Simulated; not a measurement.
## Lattice vibrations of LiB at Γ

Level of theory: DFT PBEsol, scalar-relativistic, plane waves, PAW. Plane waves to 420 eV; Γ-centred k mesh 12×12×14; Fermi-Dirac smearing of 0.15 eV. No spin polarisation. Phonons by linear response, acoustic sum rule imposed.

Equilibrium structure at this level:
```
Li B
1.0
     3.98707    0.00000    0.00000
    -1.99354    3.45291    0.00000
     0.00000    0.00000    3.10790
Li B
2 2
Direct
  0.33333 0.66667 0.25000
  0.66667 0.33333 0.75000
  0.00000 0.00000 0.25000
  0.00000 0.00000 0.75000
```

In a metal, frequencies and elastic constants depend on the k mesh and the smearing, soft modes and shear constants most.

Question: Is this structure stable against zone-centre distortions?

Answer: No: 1 of the 9 optical modes are imaginary.

Question: List the optical modes at Γ (i marks imaginary ones).

Answer:
```csv
frequency (cm⁻¹),degeneracy
104i,1
255,1
335,2
406,2
553,2
1408,1
```

Cost: 1 run of about 0.6 core-minutes, on Intel Xeon Platinum 8488C (Sapphire Rapids) (shared hosts).